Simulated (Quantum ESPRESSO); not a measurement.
LuSb:

```
Lu Sb
1.0
     0.00000    3.03933    3.03933
     3.03933    0.00000    3.03933
     3.03933    3.03933    0.00000
Lu Sb
1 1
Direct
  0.00000 0.00000 0.00000
  0.50000 0.50000 0.50000
```

The cell is a database's computed one.

- Program: Quantum ESPRESSO 7.5
- Task: phonons
- Functional: PBE
- Potentials or basis: JTH 2.0 PBE
- Cutoff: 490 eV
- Density cutoff: 2939 eV
- k mesh: 8 × 8 × 8
- Occupations: gaussian, width 0.136 eV
- Spin: no spin polarisation
- Mixing beta: 0.5
- Most SCF iterations: 120
- SCF threshold: 4e-10 Ry

The cell and the atoms were relaxed first, to 28.34 Å³/atom (a = 4.311 Å, b = 4.311 Å, c = 4.311 Å, α = 60.00°, β = 60.00°, γ = 60.00°), and the response was taken there.

**Question.** Which optical modes does the crystal have at the zone centre, and which show in infrared and Raman spectra?

**Answer.** The optical modes are T1u. Infrared active: T1u. None is Raman active.

Optical modes at Γ, degenerate ones joined:
| cm⁻¹ | components | symmetry | active in |
| --- | --- | --- | --- |
| 140 | 3 | T1u | IR |

Caveat: the cutoff is low for these files, which shifts pressure and relaxed volume.

The PBE phonon run behind this took 22 min (wall time) on one thread of Arm Neoverse V1. The host was shared, so the time is rough.
